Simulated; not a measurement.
ScF3:

```
CELL_PARAMETERS angstrom
4.01245 0.00000 0.00000
0.00000 4.01245 0.00000
0.00000 0.00000 4.01245
ATOMIC_POSITIONS crystal
Sc 0.00000 0.00000 0.00000
F 0.00000 0.00000 0.50000
F 0.00000 0.50000 0.00000
F 0.50000 0.00000 0.00000
```

* Program: an electronic-structure code
* Task: relaxation of cell and atoms
* Functional: BLYP
* Dispersion: D4
* Potentials or basis: built-in PAW
* Cutoff: 420 eV (not typed: the program's choice for these potentials)
* k mesh: 7 × 7 × 7
* Occupations: fermi-dirac, width 0.05 eV
* Spin: no spin polarisation

At the start: volume 16.15 Å³/atom.

Question: Where does the relaxation end?

Answer: It ends after 6 steps and the volume is 16.70 Å³/atom (+3.4 %); space group Pm-3m (No. 221, to 0.05 Å).

Step by step:
```tsv
step	energy change (eV)	largest force (eV/Å)	volume (Å³)
1	0.0000	0.0000	64.60
2	-0.0129	0.0000	66.06
3	-0.0122	0.0000	66.59
4	-0.0221	0.0000	66.59
5	-0.0215	0.0000	66.80
6	-0.0225	0.0000	66.80
```

Final structure:
```yaml
crystal:
  lattice:
    - [4.05751, 0.00000, 0.00000]
    - [0.00000, 4.05751, 0.00000]
    - [0.00000, 0.00000, 4.05751]
  atoms:
    - { symbol: Sc, position: [0.00000, 0.00000, 0.00000] }
    - { symbol: F, position: [0.00000, 0.00000, 0.50000] }
    - { symbol: F, position: [0.00000, 0.50000, 0.00000] }
    - { symbol: F, position: [0.50000, 0.00000, 0.00000] }
```

Caveat: the plane-wave basis is chosen anew once the cell has moved, so the energies of steps on either side of that aren't comparable; the pressure holds a Pulay correction of +0.7 GPa for the finite cutoff; the PAW data sets come from PBE, with cores solved anew for the run's functional, which leaves a small shift of forces and pressure.

Run time: the BLYP+D4 cell relaxation behind this (4 atoms in its input) took 5 s of wall time on 2 threads of Arm Neoverse V2, with a peak memory of 0.33 GiB. The command was `dft run input.yaml --threads 2 --pin off --max-ram 5632MiB --backend cpu --events-out ev --progress --plain --runs-dir out`. The host was shared, and the program was a development build.
